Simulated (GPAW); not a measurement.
# Co3Mo (P6_3/mmc) in GPAW: a series of runs, part 2 of 2

GPAW 26.7.0. Earlier steps stand in the parts before.

### 3 Band structure, LDA, collinear spin, ferromagnetic start

Input file run.py:

```python
from ase import Atoms
from ase.dft.bandgap import bandgap
from ase.io import write
from ase.units import GPa
from gpaw import GPAW, PW

atoms = Atoms(['Mo', 'Mo', 'Co', 'Co', 'Co', 'Co', 'Co', 'Co'],
              cell=[[5.1245, 0.0, 0.0],
                    [-2.56225, 4.4379471817, 0.0],
                    [0.0, 0.0, 4.1125]],
              scaled_positions=[[0.6666666667, 0.3333333333, 0.75],
                                [0.3333333333, 0.6666666667, 0.25],
                                [0.6745999999, 0.8372999999, 0.75],
                                [0.8372999999, 0.1627000001, 0.25],
                                [0.1627000001, 0.3254000001, 0.75],
                                [0.3254000001, 0.1627000001, 0.25],
                                [0.1627000001, 0.8372999999, 0.75],
                                [0.8372999999, 0.6745999999, 0.25]],
              pbc=True)
atoms.set_initial_magnetic_moments([1.0, 1.0, 2.0, 2.0, 2.0, 2.0, 2.0, 2.0])

calc = GPAW(mode=PW(600),
            xc='LDA',
            kpts={'size': (4, 4, 4), 'gamma': True},
            occupations={'name': 'fermi-dirac', 'width': 0.05},
            nbands=76,
            convergence={'density': 1e-05, 'energy': 1e-05},
            maxiter=150,
            txt='gpaw.txt')
atoms.calc = calc
energy = atoms.get_potential_energy()
forces = atoms.get_forces()
stress = atoms.get_stress()
calc.write('gs.gpw')
write('result.traj', atoms)
print(f'Energy: {energy:.6f} eV')
print('Forces (eV/A):')
print(forces.round(4))
print('Stress (GPa):', (stress / GPa).round(3))
print('Moments:', calc.get_magnetic_moments().round(3))
print('Fermi level:', round(calc.get_fermi_level(), 4), 'eV')
print(f'Gap: {bandgap(calc)[0]:.4f} eV, direct: {bandgap(calc, direct=True)[0]:.4f} eV')

path = atoms.cell.bandpath('GMKGALHA,LM,KH', npoints=60, eps=1e-4)
bs_calc = calc.fixed_density(kpts=path, symmetry='off', nbands=104,
                             convergence={'bands': 'CBM+6.0', 'eigenstates': 1e-6}, txt='bands.txt')
bs = bs_calc.band_structure()
bs.write('bs.json')
print(f'Gap on the path: {bandgap(bs_calc)[0]:.4f} eV')
```

Potentials or basis: the program's PAW data sets (release 1.2.1) made for this functional, pw.

Started as:

```console
$ OMP_NUM_THREADS=1 python run.py
```

gpaw.txt:

```text
__  _  _
 | _ |_)|_||  |
 |__||  | ||/\| - 26.7.0

Input parameters:
  mode=PW(ecut=600.0),
  convergence={'density': 1e-05, 'energy': 1e-05},
  kpts=MonkhorstPack(size=(4, 4, 4), gamma=True),
  maxiter=150,
  nbands=76,
  occupations=Occupations(name='fermi-dirac', width=0.05),
  xc=XC(name='LDA')

Diagonalizing LCAO Hamiltonian
Converting LCAO to pw mode

         Co    Co

           Co    Mo
            Mo    Co

              Co    Co

Atoms  # Å, Bohr magnetons
|   | symbol |         x |        y |        z |    initial magnetic moments |
|---|--------|-----------|----------|----------|-----------------------------|
| 0 |     Mo |  2.562250 | 1.479316 | 3.084375 | ( 0.0000,  0.0000,  1.0000) |
| 1 |     Mo | -0.000000 | 2.958631 | 1.028125 | ( 0.0000,  0.0000,  1.0000) |
| 2 |     Co |  1.311616 | 3.715893 | 3.084375 | ( 0.0000,  0.0000,  2.0000) |
| 3 |     Co |  3.873866 | 0.722054 | 1.028125 | ( 0.0000,  0.0000,  2.0000) |
| 4 |     Co |  0.000000 | 1.444108 | 3.084375 | ( 0.0000,  0.0000,  2.0000) |
| 5 |     Co |  1.250634 | 0.722054 | 1.028125 | ( 0.0000,  0.0000,  2.0000) |
| 6 |     Co | -1.311616 | 3.715893 | 3.084375 | ( 0.0000,  0.0000,  2.0000) |
| 7 |     Co |  2.562250 | 2.993839 | 1.028125 | ( 0.0000,  0.0000,  2.0000) |

Unit cell  # Å
| periodic |         x |        y |        z |  lengths |     angles |
|----------|-----------|----------|----------|----------|------------|
|      yes |  5.124500 | 0.000000 | 0.000000 | 5.124500 |  90.000000 |
|      yes | -2.562250 | 4.437947 | 0.000000 | 5.124500 |  90.000000 |
|      yes |  0.000000 | 0.000000 | 4.112500 | 4.112500 | 120.000000 |

Number of symmetries: 12
Symmetry operations  # r_c * U_cc + t_c -> r_c
|    | kind |            matrix            |
|----|------|------------------------------|
|  0 |  σ   |  1, 1, 0,  0,-1, 0,  0, 0, 1 |
|  1 |  S6  |  1, 1, 0, -1, 0, 0,  0, 0,-1 |
|  2 |  E   |  1, 0, 0,  0, 1, 0,  0, 0, 1 |
|  3 |  C2  |  1, 0, 0, -1,-1, 0,  0, 0,-1 |
|  4 |  C2  |  0, 1, 0,  1, 0, 0,  0, 0,-1 |
|  5 |  C3  |  0, 1, 0, -1,-1, 0,  0, 0, 1 |
|  6 |  S6  |  0,-1, 0,  1, 1, 0,  0, 0,-1 |
|  7 |  σ   |  0,-1, 0, -1, 0, 0,  0, 0, 1 |
|  8 |  σ   | -1, 0, 0,  1, 1, 0,  0, 0, 1 |
|  9 |  i   | -1, 0, 0,  0,-1, 0,  0, 0,-1 |
| 10 |  C3  | -1,-1, 0,  1, 0, 0,  0, 0, 1 |
| 11 |  C2  | -1,-1, 0,  0, 1, 0,  0, 0,-1 |

BZ-sampling:
[... 137 lines left out ...]
|iter:   4| |  -81.962387 | -1.75 | -0.89 |  +7.5751|
|iter:   5| |  -82.341736 | -1.95 | -1.14 |  +3.7439|
|iter:   6| |  -82.426992 | -2.34 | -1.64 |  +0.5890|
|iter:   7| |  -82.466159 | -2.82 | -1.66 |  +1.4026|
|iter:   8| |  -82.471234 | -3.24 | -2.02 |  +1.7812|
|iter:   9| |  -82.474363 | -3.83 | -2.43 |  +1.5595|
|iter:  10| |  -82.476090 | -3.99 | -2.63 |  +1.3322|
|iter:  11| |  -82.476942 | -4.09 | -2.75 |  +1.0134|
|iter:  12| |  -82.477084 | -4.36 | -3.02 |  +0.7966|
|iter:  13| |  -82.477013c| -5.32 | -3.47 |  +0.7456|
|iter:  14| |  -82.476923c| -5.76 | -3.67 |  +0.7105|
|iter:  15| |  -82.476741c| -5.50 | -3.90 |  +0.6516|
|iter:  16| |  -82.476624c| -6.06 | -4.13 |  +0.6236|
|iter:  17| |  -82.476561c| -6.64 | -4.32 |  +0.6099|
|iter:  18| |  -82.476497c| -6.83 | -4.57 |  +0.5958|
|iter:  19| |  -82.476490c| -7.55c| -4.99 |  +0.5943|
|iter:  20| |  -82.476488c| -7.68c| -5.41c|  +0.5940|

Converged in 20 steps
Energy contributions relative to reference atoms: (reference = -447069.226299)

Energy contributions:
  Kinetic:          -2.964074
  Coulomb:          -3.578260
  Zero:             -0.760904
  External:          0.000000
  Xc:              -75.138045
  Entropy:          -0.070411
  Spinorbit:         0.000000
  ----------------------------
  Free energy:     -82.511693
  Extrapolated:    -82.476488

dipole moment: (-0.000006, -0.000011, -0.000010)  # |e|*Ang

Total magnetic moment: (0.000000, 0.000000, 0.593973)

Local magnetic moments
|        x |        y |         z |
|----------|----------|-----------|
| 0.000000 | 0.000000 | -0.053820 |  # Mo   0
| 0.000000 | 0.000000 | -0.053820 |  # Mo   1
| 0.000000 | 0.000000 |  0.124039 |  # Co   2
| 0.000000 | 0.000000 |  0.124039 |  # Co   3
| 0.000000 | 0.000000 |  0.124039 |  # Co   4
| 0.000000 | 0.000000 |  0.124039 |  # Co   5
| 0.000000 | 0.000000 |  0.124039 |  # Co   6
| 0.000000 | 0.000000 |  0.124039 |  # Co   7

Fermi level: 11.556
Eigenvalues  # (at kpt = [0.000, 0.000, 0.000])
| band index |      eig [eV] | occ [0-1] |      eig [eV] | occ [0-1] |
|------------|---------------|-----------|---------------|-----------|
|          0 |       -49.554 |     1.000 |       -49.587 |     1.000 |
|        ... |               |           |               |           |
|         30 |        10.147 |     1.000 |        10.235 |     1.000 |
|         31 |        10.173 |     1.000 |        10.278 |     1.000 |
|         32 |        10.174 |     1.000 |        10.278 |     1.000 |
|         33 |        10.201 |     1.000 |        10.299 |     1.000 |
|         34 |        10.201 |     1.000 |        10.299 |     1.000 |
|         35 |        10.522 |     1.000 |        10.600 |     1.000 |
[... 8 lines left out ...]
|         44 |        12.701 |     0.000 |        12.803 |     0.000 |
|         45 |        12.701 |     0.000 |        12.803 |     0.000 |
|        ... |               |           |               |           |
|         75 |        33.137 |     0.000 |        33.167 |     0.000 |

No gap
No difference between direct/indirect transitions

Forces  # eV/Ang
|        x |        y |        z |
|----------|----------|----------|
| -0.00000 | -0.00000 | -0.00000 |  # Mo   0
|  0.00000 |  0.00000 |  0.00000 |  # Mo   1
|  0.06853 |  0.03956 | -0.00000 |  # Co   2
|  0.06853 | -0.03956 |  0.00000 |  # Co   3
|  0.00000 | -0.07913 | -0.00000 |  # Co   4
| -0.06853 | -0.03956 |  0.00000 |  # Co   5
| -0.06853 |  0.03956 | -0.00000 |  # Co   6
| -0.00000 |  0.07913 |  0.00000 |  # Co   7

Stress tensor  # eV/Ang^3
|        x |         y |         z |
|----------|-----------|-----------|
| 0.130308 |  0.000000 |  0.000000 |
| 0.000000 |  0.130308 | -0.000000 |
| 0.000000 | -0.000000 |  0.145967 |

# Writing to gs.gpw (mode='')
```

Run time: 16 min. Hardware: 1 thread of Arm Neoverse V2, shared host; peak memory 1.1 GiB.

What came out:

```yaml
Free_energy: -82.5117 eV
Pressure: -21.7 GPa
Largest_force: 0.079 eV/Å
Band_gap_along_the_path: none (metal or under the smearing width)
Net_moment: 0.59 μB per cell
Site_moments: Mo -0.05; Co +0.12 μB
```

Forces on the atoms (eV/Å):
```
Mo   0.000  0.000  0.000
Mo   0.000  0.000  0.000
Co   0.069  0.040  0.000
Co   0.069 -0.040  0.000
Co   0.000 -0.079  0.000
Co  -0.069 -0.040  0.000
Co  -0.069  0.040  0.000
Co   0.000  0.079  0.000
```

Levels at the corners of the path, in eV from the Fermi level:
Spin up:
| point | band 39 | band 40 | band 41 | band 42 | band 43 | band 44 |
| --- | --- | --- | --- | --- | --- | --- |
| Γ | 0.03 | 0.16 | 0.19 | 0.52 | 1.14 | 1.14 |
| M | -0.77 | -0.71 | -0.22 | 0.05 | 0.06 | 0.41 |
| K | -0.91 | -0.56 | -0.56 | 0.04 | 0.46 | 0.46 |
| Γ | 0.03 | 0.16 | 0.19 | 0.52 | 1.14 | 1.14 |
| A | 0.12 | 0.12 | 0.55 | 0.55 | 0.55 | 0.55 |
| L | -0.87 | -0.87 | -0.16 | -0.16 | 0.49 | 0.49 |
| H | -0.85 | -0.85 | -0.08 | -0.08 | 0.53 | 0.53 |
| A | 0.12 | 0.12 | 0.55 | 0.55 | 0.55 | 0.55 |
| L | -0.87 | -0.87 | -0.16 | -0.16 | 0.49 | 0.49 |
| M | -0.77 | -0.71 | -0.22 | 0.05 | 0.06 | 0.41 |
| K | -0.91 | -0.56 | -0.56 | 0.04 | 0.46 | 0.46 |
| H | -0.85 | -0.85 | -0.08 | -0.08 | 0.53 | 0.53 |
Spin down:
```csv
point,band 36,band 37,band 38,band 39,band 40,band 41,band 42,band 43,band 44,band 45
Γ,-0.96,-0.88,-0.88,0.17,0.31,0.32,0.53,1.18,1.18,1.25
M,-1.08,-0.87,-0.86,-0.66,-0.60,-0.12,0.11,0.20,0.47,0.58
K,-0.95,-0.91,-0.80,-0.80,-0.42,-0.42,0.18,0.54,0.54,0.72
Γ,-0.96,-0.88,-0.88,0.17,0.31,0.32,0.53,1.18,1.18,1.25
A,-0.20,-0.20,-0.20,0.25,0.25,0.60,0.60,0.60,0.60,0.73
L,-1.05,-0.84,-0.84,-0.80,-0.80,-0.03,-0.03,0.57,0.57,0.61
H,-0.94,-0.93,-0.93,-0.77,-0.77,0.08,0.08,0.64,0.64,0.74
A,-0.20,-0.20,-0.20,0.25,0.25,0.60,0.60,0.60,0.60,0.73
L,-1.05,-0.84,-0.84,-0.80,-0.80,-0.03,-0.03,0.57,0.57,0.61
M,-1.08,-0.87,-0.86,-0.66,-0.60,-0.12,0.11,0.20,0.47,0.58
K,-0.95,-0.91,-0.80,-0.80,-0.42,-0.42,0.18,0.54,0.54,0.72
H,-0.94,-0.93,-0.93,-0.77,-0.77,0.08,0.08,0.64,0.64,0.74
```

Caveat: the k mesh is coarse (spacing up to 0.38 Å⁻¹), so the values aren't converged.
